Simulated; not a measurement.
## Varying the input for ZrNb

The reference input for the program (plane-wave DFT with PAW):

```yaml
crystal:
  lattice:
    - [1.720188, -2.439556, 0.0]
    - [1.720188, 2.439556, 0.0]
    - [0.0, 0.0, 4.869488]
  atoms:
    - { symbol: Zr, position: [0.5, 0.5, 0.5] }
    - { symbol: Nb, position: [0.0, 0.0, 0.0] }
basis:
  ecutwfc: 420
kpoints:
  mp_grid: { grid: [6, 6, 4] }
hamiltonian:
  xc: pbe
scf:
  occupations: { method: gaussian, width: 0.1 }
output:
  forces: true
  stress: true
  eigenvalues: true
```

Command:

```bash
dft run input.yaml --threads 1 --pin off --max-ram 1331MiB --backend cpu --events-out ev --progress --plain --runs-dir out
```

The run converges in 7 SCF iterations on 39 irreducible k-points: pressure -1.71 GPa, no gap.

The inputs are trials, many of them unsound on purpose. Their numbers show the effect of the settings and aren't properties of the material. Each trial's input is given as a difference from the reference's; energies are extrapolated to zero smearing where there is one, and pressure is positive in compression.

Problem. Trial 1:

```diff
 basis:
-  ecutwfc: 420
+  ecutwfc: "21 Ry"
 scf:
-  occupations: { method: gaussian, width: 0.1 }
+  occupations: { method: fermi_dirac, width: "600 K" }
+  lower_state_search: standard
```

What does the program give?

Solution. The run converges in 7 SCF iterations on 39 irreducible k-points: energy 48.5 meV per atom above the reference, pressure -1.62 GPa, no gap. It warns that the cutoff lies under the recommended one, 420 eV for these potentials.

Problem. Trial 2:

```diff
 basis:
-  ecutwfc: 420
+  ecutwfc: 500
+  ecutrho_ratio: 8
 kpoints:
-  mp_grid: { grid: [6, 6, 4] }
+  mp_grid: { kspacing: 0.92 }
 hamiltonian:
-  xc: pbe
+  xc: r2scan
+  dispersion: d3bj
```

What happens?

Solution. The run converges in 8 SCF iterations on 8 irreducible k-points: pressure -8.71 GPa, no gap. It warns that the dispersion damping is borrowed from another functional.

Problem. Trial 3:

```diff
 scf:
-  occupations: { method: gaussian, width: 0.1 }
+  occupations: { method: tetrahedron, width: 0.05 }
+  max_iter: 90
```

How does this run end?

Solution. The run converges in 6 SCF iterations on 39 irreducible k-points: energy 24.9 meV per atom below the reference, pressure -1.86 GPa, no gap. It warns that the printed bands weren't solved further after the SCF; that the smearing width isn't read; that forces and stress under tetrahedra may miss the energy's slope.

Problem. Trial 4:

```diff
 basis:
-  ecutwfc: 420
+  ecutwfc: 610
 kpoints:
-  mp_grid: { grid: [6, 6, 4] }
+  mp_grid: { grid: [1, 1, 1], shift: [0.5, 0.5, 0] }
 hamiltonian:
-  xc: pbe
+  xc: blyp
 scf:
-  occupations: { method: gaussian, width: 0.1 }
+  occupations: { method: gaussian, width: 0.065 }
+  eigensolver: { mixed_precision: false }
+  max_iter: 74
```

What does the program give?

Solution. The run converges in 7 SCF iterations on 1 irreducible k-point: pressure -61.85 GPa, no gap.

Problem. Trial 5 (origin moved):

```diff
 crystal:
   atoms:
-    - { symbol: Zr, position: [0.5, 0.5, 0.5] }
-    - { symbol: Nb, position: [0.0, 0.0, 0.0] }
+    - { symbol: Zr, position: [1.37, 0.964, 0.695] }
+    - { symbol: Nb, position: [0.87, 0.464, 0.195] }
 hamiltonian:
-  xc: pbe
+  xc: blyp
 scf:
-  occupations: { method: gaussian, width: 0.1 }
+  occupations: { method: methfessel_paxton, width: "0.01 Ry" }
+  self_checks: high
```

How does this run end?

Solution. The run converges in 7 SCF iterations on 39 irreducible k-points: pressure 2.42 GPa, no gap.

Problem. Trial 6:

```diff
 kpoints:
-  mp_grid: { grid: [6, 6, 4] }
+  mp_grid: { grid: [2, 4, 3] }
 hamiltonian:
+  hubbard: { sites: [{ species: Zr, l: d, u_eff: 2.3 }] }
+  dispersion: d3bj
 scf:
-  occupations: { method: gaussian, width: 0.1 }
+  occupations: { method: tetrahedron }
```

What does the program give?

Solution. The run converges in 9 SCF iterations on 12 irreducible k-points: pressure -12.06 GPa, no gap. It warns that the printed bands weren't solved further after the SCF; that the count of filled bands differs between k-points; that the mesh lowers the symmetry; that forces and stress under tetrahedra may miss the energy's slope. Under a U the state reached may not be the lowest.

Problem. Trial 7 (one atom moved):

```diff
 crystal:
   atoms:
-    - { symbol: Zr, position: [0.5, 0.5, 0.5] }
+    - { symbol: Zr, position: [0.5, 0.5, 0.5410720799] }
 hamiltonian:
-  xc: pbe
+  xc: pbesol
```

What happens?

Solution. The run converges in 8 SCF iterations on 39 irreducible k-points: pressure -5.14 GPa, largest force 0.627 eV/Å, no gap.

Problem. Trial 8:

```diff
 kpoints:
-  mp_grid: { grid: [6, 6, 4] }
+  mp_grid: { grid: [4, 4, 2] }
 scf:
-  occupations: { method: gaussian, width: 0.1 }
+  occupations: { method: tetrahedron_uncorrected }
```

What happens?

Solution. The run converges in 8 SCF iterations on 14 irreducible k-points: energy 40.4 meV per atom above the reference, pressure 0.07 GPa, no gap. It warns that the printed bands weren't solved further after the SCF.

Problem. Trial 9:

```diff
 basis:
-  ecutwfc: 420
+  ecutwfc: 180
 hamiltonian:
+  hubbard: { sites: [{ species: Nb, l: d, u_eff: 1.8 }] }
 scf:
-  occupations: { method: gaussian, width: 0.1 }
+  occupations: { method: fermi_dirac, width: 0.014 }
 output:
+  dos: { method: smearing }
```

What happens?

Solution. The run converges in 10 SCF iterations on 39 irreducible k-points: pressure 5.85 GPa (unreliable at so low a cutoff), no gap. It warns that the cutoff lies under the recommended one, 420 eV for these potentials; that the count of filled bands differs between k-points.

Problem. Trial 10 (one atom moved):

```diff
 crystal:
   atoms:
-    - { symbol: Nb, position: [0.0, 0.0, 0.0] }
+    - { symbol: Nb, position: [-0.0102477664, 0.0102477664, 0.0] }
```

How does this run end?

Solution. The run converges in 7 SCF iterations on 39 irreducible k-points: energy 0.35 meV per atom above the reference, pressure -1.64 GPa, largest force 0.028 eV/Å, no gap.

Problem. Trial 11:

```diff
 kpoints:
-  mp_grid: { grid: [6, 6, 4] }
+  mp_grid: { grid: [7, 2, 2], shift: [0, 0, 0.5] }
 hamiltonian:
+  hubbard: { sites: [{ species: Zr, l: d, u: 5.5, j: 0.76 }] }
 scf:
-  occupations: { method: gaussian, width: 0.1 }
+  occupations: { method: methfessel_paxton, width: 0.0039 }
```

How does this run end?

Solution. The run converges in 13 SCF iterations on 8 irreducible k-points: pressure -2.87 GPa, no gap. It warns that the count of filled bands differs between k-points; that the mesh lowers the symmetry.

Problem. Trial 12:

```diff
 kpoints:
-  mp_grid: { grid: [6, 6, 4] }
+  mp_grid: { kspacing: 0.94 }
 scf:
-  occupations: { method: gaussian, width: 0.1 }
+  occupations: { method: gaussian, width: "0.01 Ry" }
+  n_extra_bands: 30
+  eigensolver: { real_solve: false }
+  max_iter: 61
```

What does the program give?

Solution. The run converges in 7 SCF iterations on 8 irreducible k-points: energy 178 meV per atom below the reference, pressure -5.69 GPa, no gap.

Wall time of the runs with 2 atoms in the input: PBE single point (6 runs), 1.7 to 4.6 s each; BLYP single point (2 runs), 1.7 to 4.1 s each; PBE+D3(BJ)+U single point, 4.1 s; PBE+U single point (2 runs), 4 to 5.7 s each; PBEsol single point, 5 s; r2SCAN+D3(BJ) single point, 7.2 s. They ran on one thread (processor not recorded). The times give a sense of scale, and aren't a controlled comparison. The program was a development build.
